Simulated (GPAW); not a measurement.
A run of GPAW 26.7.0 is set up as follows.

The input run.py:

```python
from ase import Atoms
from ase.dft.bandgap import bandgap
from ase.io import write
from ase.units import GPa
from gpaw import GPAW, PW

atoms = Atoms(['W', 'W', 'O', 'O', 'O', 'O', 'O', 'O'],
              cell=[[5.3031, 0.0, 0.0],
                    [0.0, 5.3031, 0.0],
                    [0.0, 0.0, 3.9348]],
              scaled_positions=[[0.0, 0.5, 0.0664],
                                [0.5, 0.0, 0.9336],
                                [0.0, 0.5, 0.506],
                                [0.5, 0.0, 0.494],
                                [0.25, 0.25, 0.0],
                                [0.75, 0.25, 0.0],
                                [0.75, 0.75, 0.0],
                                [0.25, 0.75, 0.0]],
              pbc=True)

calc = GPAW(mode=PW(800),
            xc='LDA',
            kpts={'size': (4, 4, 5), 'gamma': True},
            occupations={'name': 'fermi-dirac', 'width': 0.05},
            nbands=55,
            convergence={'density': 1e-05, 'energy': 1e-05},
            maxiter=150,
            txt='gpaw.txt')
atoms.calc = calc
energy = atoms.get_potential_energy()
forces = atoms.get_forces()
stress = atoms.get_stress()
calc.write('gs.gpw')
write('result.traj', atoms)
print(f'Energy: {energy:.6f} eV')
print('Forces (eV/A):')
print(forces.round(4))
print('Stress (GPa):', (stress / GPa).round(3))
print('Fermi level:', round(calc.get_fermi_level(), 4), 'eV')
print(f'Gap: {bandgap(calc)[0]:.4f} eV, direct: {bandgap(calc, direct=True)[0]:.4f} eV')

path = atoms.cell.bandpath('GXMGZRAZ,XR,MA', npoints=80, eps=1e-4)
bs_calc = calc.fixed_density(kpts=path, symmetry='off', nbands=81,
                             convergence={'bands': 'CBM+6.0', 'eigenstates': 1e-6}, txt='bands.txt')
bs = bs_calc.band_structure()
bs.write('bs.json')
print(f'Gap on the path: {bandgap(bs_calc)[0]:.4f} eV')
```

Potentials or basis: the program's PAW data sets (release 1.2.1) made for this functional, pw.

Command:

```console
$ OMP_NUM_THREADS=1 python run.py
```

**Question.** Estimate the pressure.

**Answer.** -5.1 GPa.

**Question.** Estimate the band gap along the path.

**Answer.** 0.49 eV, indirect (least direct gap 0.50 eV).

Forces on the atoms (eV/Å):
```
W    0.000  0.000 -0.060
W    0.000  0.000  0.060
O    0.000  0.000  0.011
O    0.000  0.000 -0.011
O    0.000  0.000  0.000
O    0.000  0.000  0.000
O    0.000  0.000  0.000
O    0.000  0.000  0.000
```

Caveat: spin-orbit coupling is left out, which moves the levels of the heavy elements; the cell was measured hot, at 1200 K.

Cost: the LDA band structure behind this (8 atoms in its input) took 6.3 min of wall time on one thread of Arm Neoverse V2. The host was shared with other jobs, which can slow a run.
